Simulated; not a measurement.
LDA, PBE, PBEsol and r²SCAN on Sn

```
Sn
1.0
     0.00000    3.24560    3.24560
     3.24560    0.00000    3.24560
     3.24560    3.24560    0.00000
Sn
2
Direct
  0.50000 0.50000 0.50000
  0.75000 0.75000 0.75000
```

Atoms are numbered in the order listed.

The cell is COD entry 9008568, as deposited and not checked against the literature; nothing was relaxed.

No spin–orbit coupling, which matters for the heavy atoms here.

One fixed cell is solved with several functionals by full-potential LAPW, scalar-relativistically. A positive pressure means that the functional wants a larger cell.

Numerical set-up: a Γ-centred 9×9×9 k mesh, Fermi–Dirac smearing of 0.03 eV, basis error target 0.25 meV/atom, no spin polarisation.

(1) Order the settings by the pressure that they give at this fixed cell, lowest first.
A. r²SCAN
B. LDA
C. PBEsol
D. PBE

## Answers

(1) B (-0.35 GPa), C (0.97 GPa), A (1.62 GPa), D (3.19 GPa).

Cost: 4 timed runs behind this (inputs of 2 atoms) took 11 to 47 s of wall time each, on one thread of Intel Xeon 6975P-C (Granite Rapids), where recorded. Some hosts were shared, and the program was a development build.
